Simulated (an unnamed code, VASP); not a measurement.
**Ga37N35 (Ga_N): VASP beside the unnamed code**

One calculation is typed for both programs; each brings its own data sets. How far apart do they land? Of the first pair: The structure shown is the start of the unnamed-code relaxation below; VASP solves that cell, so the two are compared at the walk's first step.

Method: plane waves, with VASP 6.6.1 beside it; r2SCAN, in the unnamed code.

**1. Starting point**

The cell holds 72 atoms: 37 Ga and 35 N. Cell: a = 9.549 Å, b = 9.549 Å, c = 10.367 Å, α = 90.0°, β = 90.0°, γ = 120.0°. It derives from GaN (GaN (P6_3mc)). Nearest the centre at fractional (0.556, 0.444, 0.438): Ga19 at 0.05 Å, Ga31 at 1.90 Å, Ga18 at 1.91 Å, Ga14 at 1.94 Å, Ga17 at 1.98 Å, N54 at 3.16 Å, N50 at 3.17 Å, N56 at 3.19 Å. The cell carries charge −2.

Structure file:

```
Ga N
1.0
     9.54926    0.00000    0.00000
    -4.77463    8.26990    0.00000
     0.00000    0.00000   10.36716
Ga N
37 35
Cartesian
  1.5830 0.9380 2.6330
  -0.0060 1.7980 5.2080
  1.6060 0.9580 7.7990
  0.0350 1.8040 10.3500
  -0.0400 3.6740 2.5570
  -1.6320 4.5660 5.1830
  -0.0330 3.7130 7.7660
  -1.6360 4.6000 10.3410
  -1.5860 6.4820 2.5830
  -3.1630 7.3150 5.1510
  -1.6270 6.4130 7.8000
  -3.2310 7.3620 10.3540
  4.7900 0.9570 2.5590
  3.1660 1.8240 5.1340
  4.7840 0.9090 7.7230
  3.1800 1.7890 10.3520
  3.2240 3.6680 2.5600
  1.6260 4.5650 5.1990
  3.2080 3.6970 4.5030
  3.2070 3.6560 7.8100
  1.6160 4.6080 10.3210
  1.6360 6.4380 2.5650
  0.0420 7.3500 5.2070
  1.5800 6.3850 7.7590
  -0.0090 7.3950 0.0178
  7.9390 0.8820 2.6150
  6.3280 1.8700 5.1730
  7.9720 0.9560 7.7410
  6.3800 1.8200 0.0398
  6.4090 3.6720 2.6130
  4.7330 4.5680 5.1700
  6.3540 3.6280 7.7640
  4.8080 4.6280 0.0108
  4.7360 6.4500 2.6130
  3.1740 7.3570 5.1300
  4.7570 6.4390 7.7240
  3.1370 7.3700 10.3620
  1.6230 0.8800 4.5420
  -0.0100 1.8390 1.9970
  1.6050 0.8870 9.6880
  -0.0230 1.8720 7.1040
  -0.0080 3.6270 4.5510
  -1.5830 4.6260 1.9860
  0.0220 3.6480 9.7590
  -1.6400 4.5880 7.1410
  -1.6160 6.4390 4.4970
  -3.1480 7.3160 1.9580
  -1.6090 6.4290 9.6770
  -3.2150 7.3850 7.1150
  4.7780 0.9320 4.5880
  3.1680 1.7900 1.9500
  4.7770 0.8800 9.6930
  3.1370 1.8220 7.1440
  1.6300 4.6270 1.9520
  3.2200 3.6810 9.7570
  1.6040 4.5580 7.1640
  1.5690 6.4680 4.5670
  -0.0030 7.3210 1.9090
  1.5640 6.3920 9.7330
  -0.0300 7.3280 7.1640
  7.9520 0.9190 4.5900
  6.3900 1.7970 1.9650
  7.9310 0.8900 9.7550
  6.3550 1.8510 7.0850
  6.4070 3.7030 4.5490
  4.7790 4.6060 1.9000
  6.3220 3.6950 9.7360
  4.7850 4.5900 7.1810
  4.8240 6.4320 4.5460
  3.1860 7.3210 1.9880
  4.7250 6.4260 9.7220
  3.2130 7.3580 7.1720
```

**2. The unnamed code: relaxation, r2SCAN**

The unnamed code runs on its default PAW (the set named soft_2) files.

The two programs are compared at the cell with which this relaxation starts, whose forces are those of its first step.

File input.yaml:

```yaml
crystal:
  lattice:
    - [3.18308641, 0.0, 0.0]
    - [-1.5915432, 2.75663369, 0.0]
    - [0.0, 0.0, 5.18358056]
  atoms:
    - { symbol: Ga, position: [0.666667, 0.333333, 0.499108] }
    - { symbol: Ga, position: [0.333333, 0.666667, 0.999108] }
    - { symbol: "N", position: [0.666667, 0.333333, 0.875892] }
    - { symbol: "N", position: [0.333333, 0.666667, 0.375892] }
  supercell: [3, 3, 2]
  defects: [{ substitution: { at: 34, symbol: Ga } }]
total_charge: -2
basis:
  ecutwfc: 500
  xc_grid: 2
hamiltonian:
  xc: r2scan
kpoints:
  mp_grid: { grid: [1, 1, 1], shift: [0.25, 0.25, 0.25] }
scf:
  occupations: { method: fixed }
  max_iter: 100
output:
  forces: true
  charged_corrections:
    epsilon: [5.84, 5.84, 6.02]
    static_epsilon: [10.1, 10.1, 11.18]
    defect_position: [0.555556, 0.444444, 0.437946]
relax:
  f_tol: 0.02
  max_steps: 60
  random_displacement: { amplitude: 0.05, seed: 7074 }
checkpoint:
  write: "../qm2.relax.run"
  compress: false
  write_wavefunctions: true
  write_every: 100000
```

Started as:

```console
$ dft run input.yaml --threads 32 --pin off --max-ram 84787MiB --backend cuda --events-out ev --progress --plain --runs-dir out --max-vram 78GiB
```

Numbers of over 12 decimals in the logs are rounded to 6 here.

Output:

```text
Engine: dft, aarch64-unknown-linux-gnu
Pseudopotentials: kind: paw
Pseudopotential: Ga, paw, valence charge 13, recommended cutoff 500 eV (meta_gga), Ga.paw
Pseudopotential: N, paw, valence charge 5, recommended cutoff 500 eV (meta_gga), N.paw
Functional definition: r2SCAN
  parameter k0 = 0.174
  parameter k1 = 0.065
  parameter a1 = 4.9479
  exchange = r2scan_x(k0 = k0, k1 = k1, a1 = a1)
  correlation = r2scan_c
[...]
Crystal: 72 atoms, lattice volume = 818.710 Å³
Basis set: ecut = 500 eV, 20899 PW (Γ), exchange–correlation on 144×144×160 points (8 copies of the dense FFT grid, shifted against one another)
Bands: 401, of which v1, the nominal top of the filled ones, is band 329 counted from 1 (328 counted from 0)
Symmetry: 1 space group operations
k-points: 1
Non-local potential: Ga, projectors of the file, l = 0: 2, l = 1: 2, l = 2: 3, l = 3: 1
Non-local potential: N, projectors of the file, l = 0: 2, l = 1: 2, l = 2: 1
PAW form: soft (Blöchl's): semilocal exchange-correlation on the pseudo side does not see the compensation charge
PAW frozen core: Ga, regenerated for the run's functional (the file was generated under x = pbe(κ = 0.804, μ = 0.219515), c = pbe(β = 0.066725))
PAW frozen core: N, regenerated for the run's functional (the file was generated under x = pbe(κ = 0.804, μ = 0.219515), c = pbe(β = 0.066725))
PAW one-centre angular grid: Ga, 590 points (default); XC on 160 Gauss nodes
PAW one-centre angular grid: N, 302 points (default); XC on 160 Gauss nodes
Initial density: superposition of atomic densities (neutral atoms scaled as one to the charged cell's electrons: chi_scale 0, normalization atom), corrected by the library's trained network
Initial wavefunctions: pseudopotential atomic-orbital guess
[...]
Functional: x = r2scan, c = r2scan; τ floored in thin density (d = 2e-4 eV/Å³)
SCF iter   1: F=—  HF=-153720.179378 eV  |Δ(HF+E_count)|=         —  Δρ=9.93e-3  dr2=2.23e0  dr2_τ=3.37e0  Hψ=1167
preconditioner: auto → Resta (q_TF=auto, 2.631 Å⁻¹)  ε∞=4.6  [insulator: Δε(μ)=2.868 eV  Ē_g=17.485 eV  n_scr=236 (ndim 8)  ℏωp=33.3 eV  f_vac=0.008  ε∞_Penn≈4.6]
SCF iter   2: F=—  HF=-153721.154078 eV  |Δ(HF+E_count)|=   9.75e-1  Δρ=6.75e-3  dr2=7.19e-1  dr2_τ=1.04e-2  Hψ=736
[...]
SCF iter   8: F=-153721.063293 eV  HF=-153721.063293 eV  |Δ(HF+E_count)|=   7.83e-6  Δρ=3.54e-5  dr2=7.69e-6  dr2_τ=1.85e-7  Hψ=1380
SCF 1 converged in 8 iterations: F = -153721.063293 eV  dr2 = 7.69e-6
  greatest PAW one-centre occupation: 0.995 electrons in one spin orbital (limit 2), on the Ga atom at site 57 (counted from 0), in its partial waves of l = 2
relax step   1: F+E_penalty+E_count = -153721.06329318 eV  Δ(F+E_penalty+E_count) = +0.000e0 eV  max|allowed force component| = 7.423e0 eV/Å  Δτ_max = 0.0000 Å  (8 SCF iters, dr2 threshold 1.00e-5 eV, accepted)
[... from here on, the SCF cycles and remarks between the steps are left out ...]
relax step   2: F+E_penalty+E_count = -153725.45462838 eV  Δ(F+E_penalty+E_count) = -4.391e0 eV  max|allowed force component| = 1.001e0 eV/Å  Δτ_max = 0.1918 Å  (7 SCF iters, dr2 threshold 1.00e-4 eV, accepted)
relax step   3: F+E_penalty+E_count = -153726.11509000 eV  Δ(F+E_penalty+E_count) = -6.605e-1 eV  max|allowed force component| = 4.652e-1 eV/Å  Δτ_max = 0.1079 Å  (6 SCF iters, dr2 threshold 6.26e-5 eV, accepted)
relax step   4: F+E_penalty+E_count = -153726.17324982 eV  Δ(F+E_penalty+E_count) = -5.816e-2 eV  max|allowed force component| = 2.296e-1 eV/Å  Δτ_max = 0.0449 Å  (6 SCF iters, dr2 threshold 1.35e-5 eV, accepted)
relax step   5: F+E_penalty+E_count = -153726.17931441 eV  Δ(F+E_penalty+E_count) = -6.065e-3 eV  max|allowed force component| = 3.643e-2 eV/Å  Δτ_max = 0.0303 Å  (5 SCF iters, dr2 threshold 1.14e-5 eV, accepted)
relax step   6: F+E_penalty+E_count = -153726.15507842 eV  Δ(F+E_penalty+E_count) = +2.424e-2 eV  max|allowed force component| = 1.183e-1 eV/Å  Δτ_max = 0.0399 Å  (8 SCF iters, rejected (line search))
relax step   7: F+E_penalty+E_count = -153726.18008385 eV  Δ(F+E_penalty+E_count) = -7.694e-4 eV  max|allowed force component| = 2.194e-2 eV/Å  Δτ_max = 0.0131 Å  (8 SCF iters, accepted)
relax step   8: F+E_penalty+E_count = -153726.18037960 eV  Δ(F+E_penalty+E_count) = -2.957e-4 eV  max|allowed force component| = 2.688e-3 eV/Å  Δτ_max = 0.0044 Å  (6 SCF iters, accepted)
[...]
NSCF: frozen V_eff on 1 k-points
the band table was solved once a step of the walk had ended and its energy, with any forces and stress, was formed, with the checks that follow a solve (1904 applications of the Hamiltonian). They found nothing against the state; the energy, forces and stress were not computed again (output.eigenvalues in the input reference)
[...]
iter 1 solved again at ethr=4.08e-12 eV; its pass at ethr=3.10e-3 eV (dr2=2.68e-8 eV) is discarded
SCF iter   1: F=—  HF=-153726.180380 eV  |Δ(HF+E_count)|=         —  Δρ=1.98e-6  dr2=2.58e-8  dr2_τ=1.51e-9  Hψ=1445
[...]
SCF iter   2: F=-153726.180380 eV  HF=-153726.180380 eV  |Δ(HF+E_count)|=   1.48e-8  Δρ=6.82e-7  dr2=3.68e-9  dr2_τ=3.35e-10  Hψ=1117
SCF 9 converged in 2 iterations: F = -153726.180380 eV  dr2 = 3.68e-9
[...]
NSCF: frozen V_eff on 1 k-points
the band table was solved once a step of the walk had ended and its energy, with any forces and stress, was formed, with the checks that follow a solve (1477 applications of the Hamiltonian). They found nothing against the state; the energy, forces and stress were not computed again (output.eigenvalues in the input reference)
SCF converged after 2 iterations
Free energy (F): -153726.180380 eV
Harris-Foulkes:  -153726.180380 eV  (|F-HF|=4.07e-10)
Internal energy: -153726.180380 eV  (E = F + TS)
E sigma→0 (E₀):  -153726.180380 eV
Fermi energy:    11.726421 eV
--- Per-component energies (eV) ---
  E_band       = -445.320056
  E_kinetic    = 8938.062590
  E_local      = -71663.521729  (includes V_loc(G=0)·N_el)
  E_nonlocal   = 17523.278590
  E_hartree    = 33155.152412
  E_xc         = -4424.903862
  E_vxc        = -5200.277809  (∫ρ·V_xc dr)
  E_paw        = -78790.086197  (= ΣΔE_a)
  E_vpaw       = -16637.173921  (= ΣTr[D̂ρ^β])
  E_aug_tail   = -0.000900  (compensation charges beyond the density's cutoff)
  E_vtau       = 284.006804  (kinetic-family band-sum trace: ∫τ·v_τ [+ j·A + Jᵃ·Aᵃ] dr)
  E_ewald      = -58438.962938
  E_core_change = -25.198345  (= ΣΔE_core)
  E_smearing   = -0.000000  (= −TS)
  E_closure    = 0.000000  (closes the sum)
  E_deformation_potential = -36.623030  (in the stress; not in F)
  Σ components = -153726.180380   (vs F -153726.180380, Δ=0.00e0)
--- Forces (eV/Å), atoms counted from 1 ---
  atom   1  Ga     0.00080383     0.00012197     0.00034831
  atom   2  Ga     0.00109259     0.00065710    -0.00018503
  atom   3  N     -0.00037020     0.00011733    -0.00050216
  atom   4  N      0.00022865     0.00024222    -0.00016271
  atom   5  Ga    -0.00051496    -0.00043387     0.00059261
  atom   6  Ga     0.00029748    -0.00049826    -0.00006023
  [... 66 more lines of this table ...]
  max |Σ_I F_I| component: 2.28e-3 eV/Å
--- Charged-cell corrections in eV (Makov–Payne, q = -2.000 e, ε = [10.100, 10.100, 11.180]) ---
  F (periodic)     = -153726.180380  (uncorrected; the corrections below are reported, never added to it)
  E_corr1          = +0.839777  (monopole, q²α_M/2ε̄L, of the cell on which ε is isotropic)
  F Makov-Payne    = -153725.340602  (F + E_corr1; no measured alignment; for a localised charge, not one spread in a band: unchecked)
  no potential alignment in this run, which stands beside a crystal: run the host's input off dft write-host-input, and read the two finished runs by dft place-levels (neither reads a slab, a wire or a sheet, whose cell leaves a vacuum)
--- Band table (eV) ---
  k-point 0: bands = ["-7.0988", "-6.9123", "-6.8377", "-6.7682", "-6.6308", "-6.5288", "-6.4999", "-6.4765", "-6.4567", "-6.3903", "-6.3815", "-6.3736", "-6.3446", "-6.3253", "-6.3220", "-6.2963", "-
--- Relaxed structure (8 steps of the walk, 7 accepted, 0 SCFs on fresh bases) ---
  F+E_penalty+E_count = -153726.18037960 eV   max|allowed force component| = 2.688e-3 eV/Å
  atoms:
    - { symbol: Ga, position: [0.226295, 0.112602, 0.251078] }
    - { symbol: Ga, position: [0.114054, 0.223601, 0.498095] }
    - { symbol: N, position: [0.214146, 0.102379, 0.438228] }
    - { symbol: N, position: [0.111132, 0.221769, 0.190328] }
    - { symbol: Ga, position: [0.218049, 0.108199, 0.751975] }
    - { symbol: Ga, position: [0.109524, 0.221501, 1.002773] }
  [... 66 more lines of this table ...]
```

Run time: 7.6 s. Hardware: 1 × NVIDIA GB200 (shared by up to 2 runs) with 32 threads of Arm Neoverse V2, shared host; peak memory 1.8 GiB.

Reading the cycles: dr2 is the Hartree energy of the density residual (eV), the measure of convergence; HF is the Harris–Foulkes estimate of the energy, which meets the free energy F at convergence.

**3. VASP: single point, r2SCAN, start cell, pair 1**

The same cell, functional and mesh now go to VASP, with its own data sets.

Lines of VASP's logs that name or quote its potential files are left out.

File INCAR:

```
SYSTEM = Ga37N35
PREC = Accurate
ENCUT = 580
EDIFF = 1E-06
NELM = 120
ISMEAR = 0
SIGMA = 0.01
LREAL = Auto
ALGO = Normal
METAGGA = R2SCAN
LASPH = .TRUE.
NELECT = 658
NBANDS = 384
LORBIT = 11
LWAVE = .FALSE.
LCHARG = .FALSE.
ISIF = 2
ISYM = 0
GGA_COMPAT = .FALSE.
EFERMI = MIDGAP
LMIXTAU = .TRUE.
NCORE = 2
```

File POSCAR:

```
Ga37N35
1.0
    9.5492592266      0.0000000000      0.0000000000
   -4.7746296133      8.2699010776      0.0000000000
    0.0000000000      0.0000000000     10.3671611136
Ga N
37 35
Direct
    0.2224837029      0.1134233640      0.2539750247
    0.1080791462      0.2174149344      0.5023554610
    0.2261014710      0.1158417726      0.7522792319
    0.1127354342      0.2181404570      0.9983446661
    0.2179420246      0.4442616623      0.2466441847
    0.1051580343      0.5521226865      0.4999440004
    0.2210330141      0.4489775591      0.7490961040
    0.1067948009      0.5562339811      0.9974765403
    0.2258169345      0.7838062317      0.2491521036
    0.1110365939      0.8845329504      0.4968573309
    0.2173516528      0.7754627220      0.7523756904
    0.1067572528      0.8902162107      0.9987304998
    0.5594700155      0.1157208522      0.2468371015
    0.4418234746      0.2205588656      0.4952175377
    0.5559396042      0.1099166715      0.7449483919
    0.4411734493      0.2163266505      0.9985375829
    0.5593858812      0.4435361397      0.2469335599
    0.4462758710      0.5520017661      0.5014873352
    0.5594637048      0.4470428322      0.4343522736
    0.5568801158      0.4420850946      0.7533402746
    0.4478284586      0.5572013446      0.9955473718
    0.5605650560      0.7784857327      0.2474158520
    0.4487808297      0.8887651655      0.5022590025
    0.5514963353      0.7720769499      0.7484208951
    0.4461608110      0.8942065849      0.0017207108
    0.8846992983      0.1066518199      0.2522387731
    0.7757298056      0.2261212054      0.4989794162
    0.8926291197      0.1155999317      0.7466846435
    0.7781522434      0.2200751838      0.0038427961
    0.8931614470      0.4440198215      0.2520458563
    0.7718228037      0.5523645274      0.4986900409
    0.8847415884      0.4386993225      0.7489031872
    0.7833044290      0.5596197532      0.0010455019
    0.8859230895      0.7799367779      0.2520458563
    0.7771876074      0.8896116085      0.4948317041
    0.8874571506      0.7786066532      0.7450448503
    0.7740989441      0.8911835741      0.9995021671
    0.2231658170      0.1064099790      0.4381141520
    0.1101391344      0.2223726720      0.1926274684
    0.2217040755      0.1072564220      0.9344891908
    0.1107729593      0.2263630462      0.6852406288
    0.2184514397      0.4385784021      0.4389822778
    0.1139169353      0.5593779123      0.1915664258
    0.2228627092      0.4411177311      0.9413377388
    0.1056503977      0.5547829360      0.6888095904
    0.2200755403      0.7786066532      0.4337735230
    0.1126678566      0.8846538709      0.1888655900
    0.2202039793      0.7773974489      0.9334281482
    0.1098233604      0.8929973806      0.6863016714
    0.5567018681      0.1126978414      0.4425512394
    0.4399772676      0.2164475709      0.1880939226
    0.5534532168      0.1064099790      0.9349714829
    0.4386656694      0.2203170247      0.6890989656
    0.4504432850      0.5594988328      0.1882868394
    0.5597529833      0.4451081053      0.9411448219
    0.4435488059      0.5511553230      0.6910281341
    0.5553626114      0.7821133457      0.4405256126
    0.4423150760      0.8852584730      0.1841391273
    0.5502440342      0.7729233929      0.9388298198
    0.4399108531      0.8861049160      0.6910281341
    0.8882976884      0.1111258758      0.4427441563
    0.7778088601      0.2172940139      0.1895407989
    0.8843452187      0.1076191833      0.9409519051
    0.7774085059      0.2238237172      0.6834079188
    0.8948262733      0.4477683548      0.4387893610
    0.7789374195      0.5569595037      0.1832710015
    0.8854413776      0.4468009914      0.9391191951
    0.7785983770      0.5550247768      0.6926679272
    0.8940501801      0.7777602101      0.4384999857
    0.7762676816      0.8852584730      0.1917593426
    0.8833201225      0.7770346876      0.9377687772
    0.7813321540      0.8897325290      0.6917998015
```

File KPOINTS:

```
Points of the shifted mesh
1
Reciprocal
 0.2500000000  0.2500000000  0.2500000000 1
```

Potentials, in the order of the species: Ga_d and N (PBE family, release 64).

Started as:

```console
$ mpirun -np 8 vasp_std
```

Output:

```text
[banner, memory and clock lines left out]
running    8 mpi-ranks, on    1 nodes
[...]
|                                                                             |
|               ----> ADVICE to this user running VASP <----                  |
|                                                                             |
|     You enforced a specific xc type in the INCAR file but a different       |
|     [... a line on the potential file left out ...]
|     I HOPE YOU KNOW WHAT YOU ARE DOING!                                     |
|                                                                             |

 LDA part: xc-table for (None), standard interpolation
 POSCAR, INCAR and KPOINTS ok, starting setup
[...]
entering main loop
       N       E                     dE             d eps       ncg     rms          rms(c)
DAV:   1     0.135418333745E+05    0.13542E+05   -0.24771E+05   768   0.356E+03
DAV:   2     0.273627703919E+04   -0.10806E+05   -0.10315E+05   768   0.103E+03
DAV:   3    -0.393118907263E+03   -0.31294E+04   -0.29444E+04   896   0.358E+02
DAV:   4    -0.872613159330E+03   -0.47949E+03   -0.46526E+03   816   0.137E+02
DAV:   5    -0.942092059447E+03   -0.69479E+02   -0.68722E+02  1296   0.498E+01BRMIX: very serious problems
 the old and the new charge density differ
 old charge density:   656.00000 new  658.00001
    0.433E+01
DAV:   6    -0.820715456251E+03    0.12138E+03   -0.23132E+02  1224   0.592E+01    0.141E+01
DAV:   7    -0.768658021342E+03    0.52057E+02   -0.53802E+01   912   0.215E+01    0.101E+01
DAV:   8    -0.805479254684E+03   -0.36821E+02   -0.24142E+01   880   0.385E+01    0.474E+00
DAV:   9    -0.760489052840E+03    0.44990E+02   -0.12044E+01   896   0.166E+01    0.438E+00
[...]
DAV:  22    -0.765514342886E+03   -0.14628E-04   -0.51364E-05  1088   0.270E-02    0.913E-03
DAV:  23    -0.765514346062E+03   -0.31762E-05   -0.19438E-05   824   0.150E-02    0.958E-03
DAV:  24    -0.765514346028E+03    0.34110E-07   -0.23107E-06   544   0.506E-03
   1 F= -.76551435E+03 E0= -.76551435E+03  d E =0.000000E+00
```

Parts of OUTCAR (step 3):

```text
 POSITION                                       TOTAL-FORCE (eV/Angst)
 -----------------------------------------------------------------------------------
      1.58300      0.93800      2.63300         0.282558     -0.439520     -0.070449
     -0.00600      1.79800      5.20800         0.885870      0.594065     -1.042002
      1.60600      0.95800      7.79900        -0.494670     -0.587321     -1.259326
      0.03500      1.80400     10.35000        -0.509639      0.306504      0.675691
     -0.04000      3.67400      2.55700         1.529579      0.600747      1.030281
     -1.63200      4.56600      5.18300         1.525275      0.474356     -0.403306
     -0.03300      3.71300      7.76600         0.527883     -0.228902      0.109370
     -1.63600      4.60000     10.34100         0.727382     -0.027742      0.649096
     -1.58600      6.48200      2.58300         0.280860     -0.730836      0.248143
     -3.16300      7.31500      5.15100        -0.269232      0.754641      0.320912
     -1.62700      6.41300      7.80000        -0.321976      0.499315     -1.085765
     -3.23100      7.36200     10.35400         0.285194     -0.822648      0.323682
      4.79000      0.95700      2.55900        -0.806341     -0.873491      1.186743
      3.16600      1.82400      5.13400        -0.039036     -4.639265      2.550598
[...]
-----------------------------------------------------------------------------------
    total drift:                                0.021579      0.023126     -0.037120

  FREE ENERGIE OF THE ION-ELECTRON SYSTEM (eV)
  ---------------------------------------------------
  free  energy   TOTEN  =      -765.5143460277 eV

  energy  without entropy=     -765.5143460277  energy(sigma->0) =     -765.51434603

[... 1 further part left out ...]
```

The cell is charged against a uniform background.

The run ends at a pressure of 12.62 GPa, with forces up to 9.9 eV/Å.

(Part 1 of 2 ends here.)

[Lines on the potential files, build, host, timing and source positions are cut from VASP's logs without a mark.]

[Logs are printed without paths, hosts, clocks, repeated set-up lines and the standing remarks that a program may print on its own settings, such as how far it seeks lower states.]

[Hosts, paths, dates, database ids (printed as entryN), source tags and the programs' standing remarks are cut or masked in the printed files.]

[VASP runs that did not converge can be left out without a line of their own.]
